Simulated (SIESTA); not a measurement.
# MgTe under changes of volume

One of the cells (32.423 Å³/atom); the others are scaled copies at fixed shape and fractional positions:

```
Te Mg
1.0
     4.52000    0.00000    0.00000
    -2.26000    3.91443    0.00000
     0.00000    0.00000    7.33000
Te Mg
2 2
Direct
  0.66667 0.33333 0.88500
  0.33333 0.66667 0.38500
  0.66667 0.33333 0.50000
  0.33333 0.66667 0.00000
```

```yaml
Program: SIESTA 5.4.2
Functional: PBEsol
Potentials_or_basis: PseudoDojo 0.4 standard (PBEsol files)
Basis: DZP (energy shift 0.003 Ry; two zetas on semicore shells)
Grid_cutoff: 800 Ry
Energy_shift: 0.003 Ry
k_mesh: 7 × 7 × 4
Occupations: fermi-dirac, width 0.05 eV
Spin: no spin polarisation
```

| volume (Å³/atom) | energy over the lowest point (meV/atom) | pressure (GPa) | gap on the mesh (eV) | largest force (eV/Å) |
| --- | --- | --- | --- | --- |
| 30.477 | 45.39 | 4.7 | 2.75 | 0.306 |
| 31.126 | 28.54 | 3.6 | 2.64 | 0.292 |
| 31.774 | ? | ? | ? | ? |
| 32.423 | 7.22 | 1.7 | 2.45 | 0.272 |
| 33.071 | 2.05 | 0.9 | 2.36 | 0.260 |
| 33.720 | 0.00 | 0.2 | 2.27 | 0.249 |
| 34.368 | 0.73 | -0.5 | 2.18 | 0.241 |

**Question.** What does the run at 31.774 Å³/atom give?

**Answer.** Energy over the lowest point 15.94 meV/atom; pressure 2.6 GPa; gap on the mesh 2.54 eV; largest force 0.282 eV/Å.

Worked out: A Birch-Murnaghan fit of order 3 (a polynomial in V^(-2/3)) to the other rows has its minimum at 33.86 Å³/atom with B0 = V·E''(V) = 36 GPa and B' = 4.4 at fixed shape and positions, which overstates the stiffness. It gives 15.96 meV/atom at 31.774 Å³/atom, against the run's 15.94, and -dE/dV = 2.6 GPa, against 2.6. A straight line through the other rows of the gap, of slope -4.71 eV per unit of ln V (its deformation potential), gives 2.55 eV, against the run's 2.54.

Energies are extrapolated to zero smearing.

Caveats: spin-orbit coupling is left out, which moves the levels of the heavy elements; an odd mesh through Γ misses points on the zone boundary, where band edges often lie; the basis of atomic orbitals isn't converged, which shifts pressures, moduli and gaps.

Time and hardware: 7 timed runs behind this (PBEsol single point; inputs of 4 atoms) took 41 to 47 s of wall time each (median 43 s), on one thread of Arm Neoverse V1. Launch command of the longest: `siesta < MgTe.fdf > MgTe.out 2>&1`. The hosts were shared, so the times are rough.
